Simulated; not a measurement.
The system is Fe.

```
Fe
1.0
     2.41537    0.00000    0.00000
     1.20126    2.35867    0.00000
     0.00726   -0.00016    4.27309
Fe
2
Direct
  0.13700 0.22948 0.25000
  0.86300 0.77052 0.75000
```

This isn't the form of Fe at room conditions, which is bcc.

Alike in all runs: program unnamed; functional PBEsol; potentials or basis built-in PAW; cutoff 420 eV (not typed: the program's choice for these potentials); k mesh 12 × 11 × 6; occupations fermi-dirac, width 0.05 eV.

The same cell was started in several ways:

```csv
start,free energy over the lowest (meV/atom),net moment (μB),site or absolute moments (μB),gap
"collinear spin, random start of up to 2.74 μB",0.0,-5.00,Fe -2.51,none (metal or under the smearing width)
"collinear spin, ferromagnetic start of up to 3 μB",0.0,5.00,Fe +2.51,none (metal or under the smearing width)
"collinear spin, ferrimagnetic start of up to 3 μB",75.6,0.00,"Fe +2.06, -2.06",none (metal or under the smearing width)
"collinear spin, ferromagnetic start of up to 4.5 μB",0.0,5.00,Fe +2.51,none (metal or under the smearing width)
no spin polarisation,242.3,-,-,none (metal or under the smearing width)
"collinear spin, antiferromagnetic start of up to 3 μB",75.6,0.00,"Fe +2.06, -2.06",none (metal or under the smearing width)
```

The spin-polarised runs without a constraint all converged, yet they end up to 76 meV/atom apart: a converged run can sit in a state that isn't the lowest. Allowing spin polarisation gains 242 meV/atom. A still lower state may exist.

Caveats: the magnetic or orbital state may not be the lowest (some runs).

Timing: 6 timed runs behind this (PBEsol single point; inputs of 2 atoms) took 4.3 to 60 s of wall time each (median 26 s), on 2 threads of Arm Neoverse V2. Launch command: `dft run input.yaml --threads 2 --pin off --max-ram 5632MiB --backend cpu --events-out ev --progress --plain --runs-dir out`. The hosts were shared with other jobs. The program was a development build.
